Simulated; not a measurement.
# What is wrong with this input? (NaScO2)

Intended: NaScO2, PBE, plane waves and PAW. The input:

```yaml
crystal:
  lattice:
    - [1.5830007733, 0.9139459226, 5.42333]
    - [-1.5830007733, 0.9139459226, 5.42333]
    - [0.0, -1.8278918452, 5.42333]
  atoms:
    - { symbol: Na, position: [0.5, 0.5, 0.5] }
    - { symbol: Sc, position: [0.0, 0.0, 0.0] }
    - { symbol: O, position: [0.262, 0.262, 0.262] }
    - { symbol: O, position: [0.738, 0.738, 0.738] }
basis:
  ecutwfc: 420
kpoints:
  mp_grid: { grid: [9, 9, 9] }
hamiltonian:
  xc: optb88
scf:
  occupations: { method: gaussian, width: 0.02 }
output:
  forces: true
  stress: true
  eigenvalues: true
```

Output, shortened:

```text
Error: YAML parse error: error: line 16 column 7: hamiltonian.xc: unknown variant `optb88`, expected one of `lda`, `lda-pw`, `pw92`, `pbe`, `pbesol`, `rpbe`, `revpbe`, `blyp`, `pbe0`, `revpbe0`, `b3lyp`, `b3lyp5`, `hse06`, `wpbeh`, `hiss`, `lc_wpbe`, `cam_b3lyp`, `hf`, `r2scan`, `r2scanh`, `r2scan0`, `r2scan50`
  --> <input>:16:7
   |
14 |   mp_grid: { grid: [9, 9, 9] }
15 | hamiltonian:
16 |   xc: optb88
   |       ^ hamiltonian.xc: unknown variant `optb88`, expected one of `lda`, `lda-pw`, `pw92`, `pbe`, `pbesol`, `rpbe`, `revpbe`, `blyp`, `pbe0`, `revpbe0`, `b3lyp`, `b3lyp5`, `hse06`, `wpbeh`, `hiss`, `lc_wpbe`, `cam_b3lyp`, `hf`, `r2scan`, `r2scanh`, `r2scan0`, `r2scan50`
17 | scf:
18 |   occupations: { method: gaussian, width: 0.02 }
   |
```

**Question.** What is the cause?
A. Plain mixing at a large step in a long cell
B. Cartesian positions typed as fractional ones
C. A functional's name that the program doesn't know
D. A relaxation cut at too few steps
E. Starting moments without spin polarisation

**Answer.** C. The name isn't in the program's list. The cure is a listed name.

Fix:

```diff
 hamiltonian:
-  xc: optb88
+  xc: pbe
```

Result of the mended run: a pressure of -0.68 GPa, a largest force of 0.829 eV/Å, a gap on the mesh of 3.81 eV.